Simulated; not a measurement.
Sb₂Au on a mismatched substrate

Theory: DFT PBEsol, scalar-relativistic, plane waves, PAW. Settings: 420 eV cutoff, 8×8×6 k-mesh, Gaussian smearing of 0.10 eV, no spin polarisation.

Reference structure (relaxed):

```
CELL_PARAMETERS angstrom
3.38763 3.38763 0.00000
-3.38763 3.38763 0.00000
0.00000 0.00000 6.77526
ATOMIC_POSITIONS crystal
Sb 0.00000 0.50000 0.75000
Sb 0.50000 0.00000 0.75000
Sb 0.50000 0.00000 0.25000
Sb 0.00000 0.50000 0.25000
Au 0.00000 0.00000 0.00000
Au 0.50000 0.50000 0.50000
```

The a-b plane is strained alike in both directions, as on a substrate, while c and the atoms relax within the symmetry that the strain leaves. Stress is positive in compression; energies are free energies at the smearing used, per atom. In a metal the modulus and the response of c depend on the k mesh and the smearing, and in simple metals such as Al they can be off by tens of per cent.

Spin–orbit coupling is left out, which can shift energies with elements as heavy as these.

```csv
strain (%),c (Å),σ in plane (GPa),ΔE (meV/atom)
-6.0,7.4829,3.00,32.31
-4.0,7.2303,2.00,15.26
-2.0,6.9745,1.33,4.31
+0.0,6.7753,-0.05,0.00
+2.0,6.5921,-1.56,4.39
+4.0,6.4417,-3.21,18.91
+6.0,6.3229,-4.97,45.92
```

Problem. Get the biaxial modulus twice, from the stresses and from the energies of the innermost pair.

Solution. From stress: M = −Δσ/Δε = (1.33 − (-1.56)) / 0.040 = 72 GPa. Two in-plane directions each store σε/2, so the energy density is Mε²: M = (mean ΔE)/(V ε²) = 4.35 meV / (25.918 Å³ × 0.020²) × 0.16022 GPa Å³/meV = 67 GPa. The two differ by 7 %: energies of a few meV carry noise.

Problem. How well does Mε², with M from the stresses, predict the outermost points?

Solution. 42.1 meV predicted against 32.3 computed at -6.0 %; 42.1 meV predicted against 45.9 computed at +6.0 %. Stretching costs more than compression here, the less common case.

Problem. How does c respond, and up to what thickness can a film with 1 % or 2 % misfit stay coherent on a thick substrate?

Solution. c answers with ε_c = −1.41 ε. In an isotropic solid that ratio is 2ν/(1 − ν), so ν = r/(2 + r) = 0.41. A film of thickness h stores Mε²h per area, 7.2 mJ/m² per nm at 1 %. The Matthews–Blakeslee balance for pure edge misfit dislocations, h = b/(8πf(1 + ν)) × (ln(h/b) + 1), with b taken as the in-plane vector a = 4.79 Å, solved by iteration, gives 4.3 nm at f = 1 % and 1.4 nm at 2 %. This is an isotropic estimate in which the moduli cancel; the real Burgers vector, glide system, anisotropy and slow kinetics can shift it by a factor of a few, mostly upward.

Cost: 7 runs of about 20 core-minutes in all, on Arm Neoverse V1 (shared hosts).